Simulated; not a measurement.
Runs of the program on ScAl3. Symmetry: Pm-3m, No. 221, cubic system. Conventional cell: a = 4.088 Å, b = 4.088 Å, c = 4.088 Å, α = 90.00°, β = 90.00°, γ = 90.00°. Sc (site symmetry m-3m) is surrounded by 12 Al at 2.89 Å. Around Al (site symmetry 4/mmm) lie 4 Sc at 2.89 Å and 8 Al at 2.89 Å. The cell is a database's computed one.

```csv
level,cutoff (eV),pressure (GPa)
LDA,165,(a)
PBEsol,164,-1.1
PBE,164,1.1
r2SCAN,164,-0.1
```

Alike in all rows: task band structure; potentials or basis all-electron LAPW, scalar-relativistic; no spin polarisation; cell as given; k mesh 7 × 7 × 7; smearing fermi-dirac 0.05 eV; basis error allowed 0.002 eV/atom.

Task: Fill in the values left out.

Result: (a) -3.7.

Time and hardware: 4 timed runs behind this (inputs of 4 atoms) needed 22 to 36 s of wall time each, on 2 threads of Intel Xeon at 2.5 GHz (Skylake/Cascade Lake). The hosts were shared, and the program was a development build.
